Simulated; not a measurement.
# Which functional gives which lattice for LaSiRu?

Starting cell:

```cif
data_structure
_symmetry_space_group_name_H-M 'P4/nmm:1'
_symmetry_Int_Tables_number 129
_cell_length_a 4.2338
_cell_length_b 4.2338
_cell_length_c 7.0021
_cell_angle_alpha 90.000
_cell_angle_beta 90.000
_cell_angle_gamma 90.000
_cell_volume 125.51
loop_
_atom_site_label
_atom_site_type_symbol
_atom_site_symmetry_multiplicity
_atom_site_Wyckoff_symbol
_atom_site_fract_x
_atom_site_fract_y
_atom_site_fract_z
_atom_site_occupancy
La1 La 2 c 0.50000 0.00000 0.67882 1
Si1 Si 2 c 0.50000 0.00000 0.17022 1
Ru1 Ru 2 a 0.00000 0.00000 0.00000 1
```

Plane waves and PAW, scalar-relativistic (no spin–orbit coupling), 6×6×4 k-mesh. No spin polarisation. In the setting of the table the starting cell (space group P4/nmm) has 4.234 × 4.234 × 7.002 Å. Each functional was followed to zero pressure with shape and atoms relaxed, then fitted over four more volumes within ±4 % of it.

(1) What cell, stiffness and gap does each give?

Results:

(1) 
| functional | V0 (Å³/atom) | cell | B0 (GPa) | B′ from the pressures | gap on the mesh | cutoff (eV) |
| --- | --- | --- | --- | --- | --- | --- |
| PBE + D3(BJ)-ATM | 20.79 | 4.224 × 4.224 × 6.992 Å | 74 | – | zero (metallic on this mesh) | 420 |
| PBEsol + D3(BJ) | 19.74 | 4.173 × 4.173 × 6.802 Å | 91 | – | zero (metallic on this mesh) | 420 |

The volumes span 5.3 %, from PBEsol + D3(BJ) to PBE + D3(BJ)-ATM; the larger cell is the softer one (74 against 91 GPa). B′ is left blank where a third-order fit to these five points leaves it in doubt. Pairwise dispersion terms leave out the screening by a metal's electrons, and so tend to pull metals in too far. Of 3 runs of this kind 1 is left out: 1 is in doubt (a loose fit, a gap or moment that comes and goes along the fit, no cell at zero pressure, a state that may not be the lowest or a known fault).

Points behind the fit for PBEsol + D3(BJ):

```json
{"V (Å³/atom)": "18.949", "E − Emin (meV/atom)": "10.29", "P (GPa)": "4.27"}
{"V (Å³/atom)": "19.343", "E − Emin (meV/atom)": "2.51", "P (GPa)": "2.01"}
{"V (Å³/atom)": "19.738", "E − Emin (meV/atom)": "0.00", "P (GPa)": "-0.02"}
{"V (Å³/atom)": "20.133", "E − Emin (meV/atom)": "2.13", "P (GPa)": "-1.67"}
{"V (Å³/atom)": "20.528", "E − Emin (meV/atom)": "7.85", "P (GPa)": "-3.03"}
```

Run times: 12 of the runs behind this (inputs of 6 atoms) took 3.5 to 8.5 s of wall time each (median 8.1 s), on 8 threads of Arm Neoverse V1. Launch command: `dft run input.yaml --threads 8 --pin off --max-ram 12288MiB --backend cpu --events-out ev --progress --plain --runs-dir out`. The hosts were shared with other jobs. The program was a development build.
